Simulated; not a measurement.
# MgO: Fermi surface or band edges

Aim: solve MgO self-consistently, get levels and band slopes on a dense mesh, and map the Fermi surface or, if there is a gap, the valleys at its edges.

The COD entry's cell or inner coordinates are ideal or old and differ from later refinements, so a difference from it is no clean test against experiment.

Program: an electronic-structure code. Level of theory: DFT PBE, scalar-relativistic, plane waves, PAW; levels and slopes on a dense k mesh at the converged density. These are calculated values, not measurements.

### 1 The structure to begin with

Symmetry: Fm-3m, No. 225, cubic system. Conventional cell: a = 4.217 Å, b = 4.217 Å, c = 4.217 Å, α = 90.00°, β = 90.00°, γ = 90.00°. Around Mg (site symmetry m-3m) lie 6 O at 2.11 Å. O (site symmetry m-3m) has 6 Mg at 2.11 Å as nearest neighbours.

As a file:

```cif
data_structure
_symmetry_space_group_name_H-M 'P 1'
_symmetry_Int_Tables_number 1
_cell_length_a 2.9819
_cell_length_b 2.9819
_cell_length_c 2.9819
_cell_angle_alpha 60.000
_cell_angle_beta 60.000
_cell_angle_gamma 60.000
_cell_volume 18.75
loop_
_atom_site_label
_atom_site_type_symbol
_atom_site_fract_x
_atom_site_fract_y
_atom_site_fract_z
_atom_site_occupancy
Mg1 Mg 0.00000 0.00000 0.00000 1
O1 O 0.50000 0.50000 0.50000 1
```

The structure comes from the Crystallography Open Database and is not relaxed.

### 2 Self-consistency and the dense mesh

input.yaml

```yaml
crystal:
  lattice:
    - [0.0, 2.1085, 2.1085]
    - [2.1085, 0.0, 2.1085]
    - [2.1085, 2.1085, 0.0]
  atoms:
    - { symbol: Mg, position: [0.0, 0.0, 0.0] }
    - { symbol: O, position: [0.5, 0.5, 0.5] }
basis:
  ecutwfc: 420
kpoints:
  mp_grid: { grid: [16, 16, 16] }
hamiltonian:
  xc: pbe
scf:
  occupations: { method: gaussian, width: 0.05 }
output:
  forces: true
  eigenvalues: true
  eigenstates:
    nscf_kmesh: { grid: [34, 34, 34] }
    top_band: c6
    de_dk: true
    localisation: true
  stress: true
checkpoint:
  write: ck
  compress: false
  write_wavefunctions: false
  write_every: 100000
```

Launch:

```sh
$ dft run input.yaml --threads 2 --pin off --max-ram 5120MiB --backend cpu --events-out ev --progress --plain --runs-dir out
```

**Question.** What will these runs give? Wanted: gap; valence top; conduction bottom.

**Answer**, as computed:

| quantity | value |
| --- | --- |
| gap | 4.71 eV, direct |
| valence top | one maximum at Γ, three bands meeting there, with masses along x of 0.39 and 2.12 mₑ |
| conduction bottom | one minimum at Γ, mass 0.35 mₑ in all directions |

The gap is direct, 4.71 eV at this level of theory (semilocal functionals give gaps that are too small). Measured gap of MgO: 7.83 eV (quoted in “Electronic structure of alkaline earth and post-transition metal oxides”, 2009, arxiv:0908.1581). This calculation gives 4.71 eV (-3.12 eV). The geometry is not relaxed, and temperature is missing. Spin-orbit coupling, left out here, would split the bands that meet at an edge and change their masses.

**Sources of the measured values.**

“Electronic structure of alkaline earth and post-transition metal oxides”, 2009, arxiv:0908.1581 quotes, for a bulk crystal of MgO: band gap 7.83 eV.

Run time: the run behind this (2 atoms in its input) took 4 s on 2 threads of Intel Xeon 6975P-C (Granite Rapids), with a peak memory of 0.45 GiB. The host was shared, so the time is rough. The program was a development build.
